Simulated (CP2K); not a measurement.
# NbIr (P4/mmm) in CP2K: equation of state

Aim: energy against volume of NbIr in PBE, for its equilibrium volume and stiffness.

Program: CP2K 2026.2. These are calculated values, not measurements. Logs are shortened: lines on timing, memory, paths and dates and some standing lists are left out, and cuts for length are marked.

## Step 1: Starting point

The structure is tetragonal, space group P4/mmm (No. 123). The conventional cell has a = 2.850 Å, b = 2.850 Å, c = 3.861 Å, α = 90.00°, β = 90.00°, γ = 90.00°. Ir (site symmetry 4/mmm) is surrounded by 8 Nb at 2.79 Å and 4 Ir at 2.85 Å. Around Nb (site symmetry 4/mmm) lie 8 Ir at 2.79 Å and 4 Nb at 2.85 Å.

## Step 2: Single point, PBE, 15.68 Å³/atom

nbir_eos.inp reads:

```
&GLOBAL
  PROJECT nbir_eos
  RUN_TYPE ENERGY_FORCE
  PRINT_LEVEL LOW
&END GLOBAL
&FORCE_EVAL
  METHOD QS
  STRESS_TENSOR ANALYTICAL
  &DFT
    BASIS_SET_FILE_NAME BASIS_MOLOPT_UZH
    POTENTIAL_FILE_NAME POTENTIAL_UZH
    &MGRID
      CUTOFF 450
      REL_CUTOFF 60
      NGRIDS 4
    &END MGRID
    &QS
      METHOD GPW
      EPS_DEFAULT 1.0E-10
    &END QS
    &KPOINTS
      SCHEME MONKHORST-PACK 9 9 7
      GAMMA_CENTERED T
      SYMMETRY T
      SYMMETRY_BACKEND SPGLIB
    &END KPOINTS
    &SCF
      SCF_GUESS ATOMIC
      EPS_SCF 1.0E-6
      MAX_SCF 100
      ADDED_MOS 16
      CHOLESKY OFF
      EPS_EIGVAL 1.0E-7
      &DIAGONALIZATION ON
        ALGORITHM STANDARD
      &END DIAGONALIZATION
      &MIXING ON
        METHOD BROYDEN_MIXING
        ALPHA 0.4
        BETA 1.5
        NBUFFER 8
      &END MIXING
      &SMEAR ON
        METHOD FERMI_DIRAC
        ELECTRONIC_TEMPERATURE [K] 580.226
      &END SMEAR
    &END SCF
    &XC
      &XC_FUNCTIONAL
        &GGA_X_PBE
        &END GGA_X_PBE
        &GGA_C_PBE
        &END GGA_C_PBE
      &END XC_FUNCTIONAL
    &END XC
    &PRINT
      &KPOINTS ON
      &END KPOINTS
      &MULLIKEN ON
        &EACH
          QS_SCF 0
          GEO_OPT 0
          CELL_OPT 0
          MD 0
        &END EACH
        ADD_LAST NUMERIC
      &END MULLIKEN
      &MO ON
        ENERGIES T
        OCCUPATION_NUMBERS T
        &EACH
          QS_SCF 0
          GEO_OPT 0
          CELL_OPT 0
          MD 0
        &END EACH
        ADD_LAST NUMERIC
      &END MO
    &END PRINT
  &END DFT
  &SUBSYS
    &CELL
      A 2.8503474350 0.0000000000 0.0000000000
      B 0.0000000000 2.8503474350 0.0000000000
      C 0.0000000000 0.0000000000 3.8610000000
      PERIODIC XYZ
    &END CELL
    &COORD
      SCALED
      Ir  0.0000000000 0.0000000000 0.0000000000
      Nb  0.5000000000 0.5000000000 0.5000000000
    &END COORD
    &KIND Ir
      BASIS_SET TZVP-MOLOPT-PBE-GTH-q17
      POTENTIAL GTH-PBE-q17
    &END KIND
    &KIND Nb
      BASIS_SET TZVP-MOLOPT-PBE-GTH-q13
      POTENTIAL GTH-PBE-q13
    &END KIND
    &PRINT
      &ATOMIC_COORDINATES ON
      &END ATOMIC_COORDINATES
      &CELL ON
      &END CELL
      &SYMMETRY ON
      &END SYMMETRY
    &END PRINT
  &END SUBSYS
  &PRINT
    &FORCES ON
    &END FORCES
    &STRESS_TENSOR ON
    &END STRESS_TENSOR
  &END PRINT
&END FORCE_EVAL
```

Potentials or basis: POTENTIAL_UZH Ir GTH-PBE-q17, Nb GTH-PBE-q13; TZVP-MOLOPT-PBE-GTH basis.

Launch:

```sh
$ OMP_NUM_THREADS=1 cp2k.psmp -i nbir_eos.inp -o nbir_eos.out
```

nbir_eos.out:

```text

 CP2K| version string:                                       CP2K version 2026.2
 CP2K| Input file name                                              nbir_eos.inp

 GLOBAL| Force Environment number                                              1
 GLOBAL| Basis set file name                                    BASIS_MOLOPT_UZH
 GLOBAL| Potential file name                                       POTENTIAL_UZH
 GLOBAL| MM Potential file name                                     MM_POTENTIAL
 GLOBAL| Coordinate file name                                      __STD_INPUT__
 GLOBAL| Method name                                                        CP2K
 GLOBAL| Project name                                                   nbir_eos
 GLOBAL| Run type                                                   ENERGY_FORCE
 GLOBAL| FFT library                                                       FFTW3
[... 8 lines left out ...]
 GLOBAL| CPU model name                                                  UNKNOWN

 CELL| Volume [angstrom^3]:                                            31.368619
 CELL| Vector a [angstrom]:       2.850     0.000     0.000   |a| =     2.850347
 CELL| Vector b [angstrom]:       0.000     2.850     0.000   |b| =     2.850347
 CELL| Vector c [angstrom]:       0.000     0.000     3.861   |c| =     3.861000
 CELL| Angle (b,c), alpha [degree]:                                    90.000000
 CELL| Angle (a,c), beta  [degree]:                                    90.000000
 CELL| Angle (a,b), gamma [degree]:                                    90.000000
 CELL| Numerically orthorhombic:                                             YES
 CELL| Periodicity                                                           XYZ

 CELL_REF| Volume [angstrom^3]:                                        31.368619
 CELL_REF| Vector a [angstrom     2.850     0.000     0.000   |a| =     2.850347
 CELL_REF| Vector b [angstrom     0.000     2.850     0.000   |b| =     2.850347
 CELL_REF| Vector c [angstrom     0.000     0.000     3.861   |c| =     3.861000
 CELL_REF| Angle (b,c), alpha [degree]:                                90.000000
 CELL_REF| Angle (a,c), beta  [degree]:                                90.000000
 CELL_REF| Angle (a,b), gamma [degree]:                                90.000000
 CELL_REF| Numerically orthorhombic:                                         YES
 CELL_REF| Periodicity                                                       XYZ

[... 9 lines left out ...]

  Total number of            - Atomic kinds:                                   2
                             - Atoms:                                          2
                             - Shell sets:                                     2
                             - Shells:                                        22
                             - Primitive Cartesian functions:                 13
                             - Cartesian basis functions:                     82
                             - Spherical basis functions:                     70

  Maximum angular momentum of- Orbital basis functions:                        3
                             - Local part of the GTH pseudopotential:          2
[... 107 lines left out ...]
     1 NoMix/Diag. 0.40E+00    7.5     0.78562612      -162.6532181394 -1.63E+02
     2 Broy./Diag. 0.40E+00    5.8     0.16327002      -162.5857670588  6.75E-02
     3 Broy./Diag. 0.40E+00    5.9     0.09747325      -162.6797073951 -9.39E-02
     4 Broy./Diag. 0.40E+00    5.7     0.03389874      -162.2196525744  4.60E-01
     5 Broy./Diag. 0.40E+00    5.7     0.02210759      -161.7723078376  4.47E-01
     6 Broy./Diag. 0.40E+00    5.8     0.01282298      -161.8385953441 -6.63E-02
     7 Broy./Diag. 0.40E+00    5.5     0.00357116      -161.8267716859  1.18E-02
     8 Broy./Diag. 0.40E+00    5.5     0.00051440      -161.8352158330 -8.44E-03
     9 Broy./Diag. 0.40E+00    5.5     0.00029178      -161.8335746968  1.64E-03
    10 Broy./Diag. 0.40E+00    5.6     0.00007955      -161.8336583095 -8.36E-05
    11 Broy./Diag. 0.40E+00    5.5     0.00003301      -161.8336176226  4.07E-05
    12 Broy./Diag. 0.40E+00    5.5     0.00000872      -161.8336946389 -7.70E-05
    13 Broy./Diag. 0.40E+00    5.4     0.00000089      -161.8336932069  1.43E-06

  *** SCF run converged in    13 steps ***

  Electronic density on regular grids:        -29.9999999994        0.0000000006
  Core density on regular grids:               29.9999999979       -0.0000000021
  Total charge density on r-space grids:       -0.0000000015
  Total charge density g-space grids:          -0.0000000015

  Overlap energy of the core charge distribution:               0.00000000001561
  Self energy of the core charge distribution:               -262.86638687062737
  Core Hamiltonian energy:                                     59.05708473574774
  Hartree energy:                                              59.46231411484266
  Exchange-correlation energy:                                -17.48610657531524
  Electronic entropic energy:                                  -0.00059861220685
  Fermi energy:                                                 0.60202600010819

  Total energy:                                              -161.83369320687089
  Total energy (extrapolated to T->0):                       -161.83339390076748

 MO| EIGENVALUES AND OCCUPATION NUMBERS FOR K POINT 1
 MO|
 MO|  Index      Eigenvalue [a.u.]        Eigenvalue [eV]             Occupation
 MO|      1              -2.771008             -75.402953               2.000000
 MO|      2              -1.402873             -38.174127               2.000000
 MO|      3              -1.206232             -32.823241               2.000000
 MO|      4              -1.206211             -32.822681               2.000000
 MO|      5              -1.202626             -32.725131               2.000000
 MO|      6              -0.545875             -14.854002               2.000000
[... 504 lines left out ...]
 MO|     30               1.625343              44.227831               0.000000
 MO|     31               1.679510              45.701784               0.000000
 MO| Sum:                                                              31.987885
 MO| E(Fermi):            0.602026 a.u.         16.381961 eV

 [... the levels of further k-points ...]

 !-----------------------------------------------------------------------------!
                     Mulliken Population Analysis

 #  Atom  Element  Kind  Atomic population                           Net charge
       1     Ir       1         17.369835                             -0.369835
       2     Nb       2         12.630165                              0.369835
 # Total charge                             30.000000                  0.000000

 !-----------------------------------------------------------------------------!

 ENERGY| Total FORCE_EVAL ( QS ) energy [hartree]           -161.833695804870217

 FORCES| Atomic forces [hartree/bohr]
 FORCES|   Atom     x               y               z               |f|
 FORCES|      1  2.90026858E-11  2.90794294E-11  3.40270349E-12   4.12110105E-11
 FORCES|      2 -2.63687162E-10 -2.63780980E-10 -2.70471310E-10   4.60723403E-10
 FORCES| Sum    -2.34684476E-10 -2.34701551E-10 -2.67068606E-10
 FORCES| Total atomic force                                       4.26013218E-10

 STRESS| Analytical stress tensor [bar]
 STRESS|                        x                   y                   z
 STRESS|      x        6.19531773932E+04  -1.91710261141E-04  -1.36497800902E-04
 STRESS|      y       -1.91710261141E-04   6.19531773928E+04  -1.37230626127E-04
 STRESS|      z       -1.36497800902E-04  -1.37230626127E-04   9.22553456790E+04
 STRESS| 1/3 Trace                                             7.20539001550E+04
 STRESS| Determinant                                           3.54094116208E+14

 STRESS| Eigenvectors and eigenvalues of the analytical stress tensor [bar]
 STRESS|                        1                   2                   3
 STRESS| Eigenvalues   6.19531772013E+04   6.19531775847E+04   9.22553456790E+04
 STRESS|      x           0.706724214080      0.707489141424     -0.000000004505
 STRESS|      y           0.707489141424     -0.706724214080     -0.000000004529
 STRESS|      z           0.000000006388     -0.000000000014      1.000000000000
```

It took 90 s on 1 thread of Arm Neoverse V2, shared host; peak memory 0.38 GiB.

Results:

```yaml
Free_energy: -4403.7188 eV
Pressure: 7.2 GPa
Band_gap_on_the_k_mesh: none (metal or under the smearing width)
Mulliken_charges: Ir -0.37; Nb +0.37 e
```

Caveat: Mulliken charges move with the basis; the basis of atomic orbitals isn't converged, which shifts pressures, moduli and gaps.

## Step 3: Single point, PBE, 15.37 Å³/atom (volume scaled by 0.98)

nbir_eos.inp, as its differences from that of step 2:

```diff
@@ -11,2 +11,3 @@
     POTENTIAL_FILE_NAME POTENTIAL_UZH
+    WFN_RESTART_FILE_NAME previous-RESTART.kp
     &MGRID
@@ -27,3 +28,3 @@
     &SCF
-      SCF_GUESS ATOMIC
+      SCF_GUESS RESTART
       EPS_SCF 1.0E-6
@@ -82,5 +83,5 @@
     &CELL
-      A 2.8503474350 0.0000000000 0.0000000000
-      B 0.0000000000 2.8503474350 0.0000000000
-      C 0.0000000000 0.0000000000 3.8610000000
+      A 2.8312170100 0.0000000000 0.0000000000
+      B 0.0000000000 2.8312170100 0.0000000000
+      C 0.0000000000 0.0000000000 3.8350864675
       PERIODIC XYZ
```

Potentials or basis: POTENTIAL_UZH Ir GTH-PBE-q17, Nb GTH-PBE-q13; TZVP-MOLOPT-PBE-GTH basis.

Launch:

```sh
$ OMP_NUM_THREADS=1 cp2k.psmp -i nbir_eos.inp -o nbir_eos.out
```

Run time: 73 s. Hardware: 1 thread of Arm Neoverse V2, shared host; peak memory 0.38 GiB.

It converged, with:

```yaml
Free_energy: -4403.6789 eV
Pressure: 13.3 GPa
Band_gap_on_the_k_mesh: none (metal or under the smearing width)
Mulliken_charges: Ir -0.37; Nb +0.37 e
```

Caveat: Mulliken charges move with the basis; the basis of atomic orbitals isn't converged, which shifts pressures, moduli and gaps.

(Continued in part 2 of 2.)
